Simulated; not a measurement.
# CdPtF6: short molecular dynamics at 200 K

The calculation used DFT PBE, scalar-relativistic, plane waves, PAW. The runs took a 420 eV cutoff, a shifted (0.5, 0.5, 0.5 steps) 2×2×2 mesh and Fermi–Dirac smearing (0.02 eV). The mesh is coarse. Spin–orbit coupling is left out, which matters for the heavy elements here. No spin polarisation.

16 atoms, starting at 1.00 times the perfect crystal's volume (space group R-3, the cell as given, not relaxed at this level); Nosé–Hoover thermostat at 200 K, fixed cell; 30 steps of 8 fs. The run is short and not equilibrated. The time step is too long for these atoms, so the motion is inaccurate.

First frame:

```
CELL_PARAMETERS angstrom
5.11800 0.00000 0.00000
0.00000 2.95488 -4.87433
0.00000 5.90976 4.87433
ATOMIC_POSITIONS crystal
Cd 0.00000 0.00000 0.50000
Cd 0.50000 0.50000 0.00000
Pt 0.00000 0.00000 0.00000
Pt 0.50000 0.50000 0.50000
F 0.85450 0.01750 0.23050
F 0.35450 0.51750 0.73050
F 0.81200 0.35100 0.56400
F 0.31200 0.85100 0.06400
F 0.33350 0.20550 0.41850
F 0.83350 0.70550 0.91850
F 0.14550 0.98250 0.76950
F 0.64550 0.48250 0.26950
F 0.18800 0.64900 0.43600
F 0.68800 0.14900 0.93600
F 0.66650 0.79450 0.58150
F 0.16650 0.29450 0.08150
```

| Property | Result |
| --- | --- |
| Mean temperature over the second half | 225 K |
| Mean pressure over the second half (kinetic part included) | 3.6 GPa |
| Mean potential energy above the perfect crystal (as given, at volume ratio 1; besides heat the difference comes from the crystal's own forces of up to 1.19 eV/Å and pressure of 11.1 GPa; its own run had another smearing, without effect beside its gap) | -21 meV/atom |
| Drift of the conserved energy over the run | -0.74 meV/atom |
| Mean-square drift of Cd from first to last step (mean shift of all atoms removed) | 0.01 Å² |
| Mean-square drift of F from first to last step (mean shift of all atoms removed) | 0.09 Å² |
| Mean-square drift of Pt from first to last step (mean shift of all atoms removed) | 0.01 Å² |

Pair distribution functions g(r), second half of the run, up to half the cell's height:

| r (Å) | Cd-F | F-Pt |
| --- | --- | --- |
| 1.75 | 0.0 | 0.0 |
| 1.85 | 0.0 | 0.8 |
| 1.95 | 0.0 | 20.0 |
| 2.05 | 0.0 | 2.2 |
| 2.15 | 4.8 | 0.0 |
| 2.25 | 10.5 | 0.0 |
| 2.35 | 2.3 | 0.0 |
| 2.45 | 0.0 | 0.0 |

Along the run (potential energy from its first value; pressure with the kinetic part):

```
t (fs) T (K)  ΔE_pot (meV/atom) P (GPa)
   0.0    200                0.0     11.3
   8.0    218               -3.3      9.7
  16.0    212               -2.2      6.4
  24.0    214               -1.0      3.9
  32.0    330              -17.1      3.1
  40.0    405              -27.3      4.3
  48.0    376              -23.2      5.2
  56.0    368              -25.1      3.8
  64.0    313              -20.8      0.7
  72.0    179               -4.8     -2.0
  80.0    104                3.9     -3.1
  88.0    144               -2.9     -2.1
  96.0    176               -8.5      0.8
 104.0    148               -3.6      3.8
 112.0    227              -14.6      4.4
 120.0    340              -31.3      2.8
 128.0    308              -27.3      1.4
 136.0    254              -20.8      1.6
 144.0    291              -27.9      3.3
 152.0    270              -27.6      6.4
 160.0    140               -9.8      9.1
 168.0    132              -10.3      8.4
 176.0    170              -17.0      5.3
 184.0    101               -6.8      2.8
 192.0     97               -5.8      1.8
 200.0    216              -22.2      2.3
 208.0    275              -29.6      4.2
 216.0    249              -24.6      5.3
 224.0    293              -31.6      3.6
 232.0    295              -33.2      0.5
 240.0    176              -17.5     -1.6
```

Wall times with 16 atoms in the input: PBE single point, 2.5 s; PBE dynamics run, 92 s. They ran on 4 threads (processor not recorded). Launch command: `dft run input.yaml --threads 4 --pin off --max-ram 5120MiB --backend cpu --events-out ev --progress --plain --runs-dir out`. Each time covers all that its run computed. The program was a development build.
